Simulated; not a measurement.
ScIn (P4/mmm); collinear moments without spin–orbit coupling.

```
Sc In
1.0
     3.19494    0.00000    0.00000
     0.00000    3.19494    0.00000
     0.00000    0.00000    4.37974
Sc In
1 1
Direct
  0.00000 0.00000 0.00000
  0.50000 0.50000 0.50000
```

Geometry: a structure from the Materials Project; nothing is relaxed.

Settings: PBE, 8×8×6 k mesh, Fermi–Dirac smearing of 0.025 eV. PAW means the program on its default frozen-core files. Site moments are integrated in spheres about the atoms. Start moments (μB): Sc1 1.

The self-consistent cycle went as follows.

```tsv
iteration	Harris–Foulkes energy less the last (meV)	density residual (eV)	M (μB)	∫|m| (μB)
1	15.102	4.1e-01	0.4650	0.4804
2	24.293	2.2e-01	0.4333	0.4505
3	37.062	2.1e-02	0.3984	0.4174
4	24.986	1.4e-03	0.3776	0.3982
5	14.320	4.7e-04	0.3623	0.3842
6	8.000	6.8e-05	0.3516	0.3748
7	4.569	1.2e-05	0.3450	0.3694
8	2.614	8.5e-06	0.3404	0.3661
9	0.034	9.6e-07	0.3301	0.3624
10	0.010	6.8e-07	0.3311	0.3642
11	0.000	1.5e-07	0.3323	0.3663
12	0.000	7.2e-09	0.3327	0.3669
13	0.000	1.5e-09	0.3327	0.3670
```

Site moments (μB): Sc1 0.26, In2 -0.01. Cell moment 0.33 μB.

The runs typed with the search for lower states off end where their start leads. These are results for the start and cell typed. The real compound can order otherwise, in a larger cell, or not at all, since semilocal functionals at zero temperature often overstate magnetism.

Time and hardware: the run behind this (2 atoms in its input) took 4 s on 3 threads of Arm Neoverse V2, with a peak memory of 0.38 GiB. Launch command: `dft run input.yaml --threads 3 --pin off --max-ram 6144MiB --backend cpu --events-out ev --progress --plain --runs-dir out`. The host was shared, and the program was a development build.
